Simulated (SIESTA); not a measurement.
## Equation of state of YN under LDA

```
Y N
1.0
     0.00000    2.64799    2.64799
     2.64799    0.00000    2.64799
     2.64799    2.64799    0.00000
Y N
1 1
Direct
  0.00000 0.00000 0.00000
  0.25000 0.25000 0.25000
```

The cell comes from a database or a generator and needn't be the stable form of this composition.

The cell was scaled at fixed shape and fractions and run with SIESTA, files PseudoDojo sr-lda-0.4.1-standard, DZP (energy shift 0.003 Ry; two zetas on semicore shells); LDA, k mesh 9 × 9 × 9 on the cell of 2 atoms, fermi-dirac occupations of 0.05 eV, no spin polarisation, no spin-orbit coupling. Energies are those that the program minimises, any entropy of the smearing included.

```csv
V (Å³/atom),energy over the lowest row (meV/atom)
17.4533,1.60
17.8247,0.00
18.1960,4.17
18.5674,13.57
18.9387,?
19.3101,46.52
19.6814,69.07
```

Task: Fit the third-order Birch-Murnaghan form, give V0, B0 and B′, and predict the energy left open.

Result: With y = (V0/V)^(2/3), E = E0 + (9 V0 B0/16) [(y - 1)³ B′ + (y - 1)² (6 - 4y)]. Least squares through the rows shown give V0 = 17.7381 Å³/atom, E0 = -0.18 meV, B0 = 122.1 GPa (1 eV/Å³ = 160.218 GPa) and B′ = 3.53, with a largest miss of 0.04 meV. At V = 18.9387 the form with these constants gives 27.86 meV; the run gave 27.86 meV an atom.

Time and hardware: the LDA equation of state behind this (2 atoms in its input) took 6.3 min on one thread of Arm Neoverse V2. The host was shared, so the time is rough.
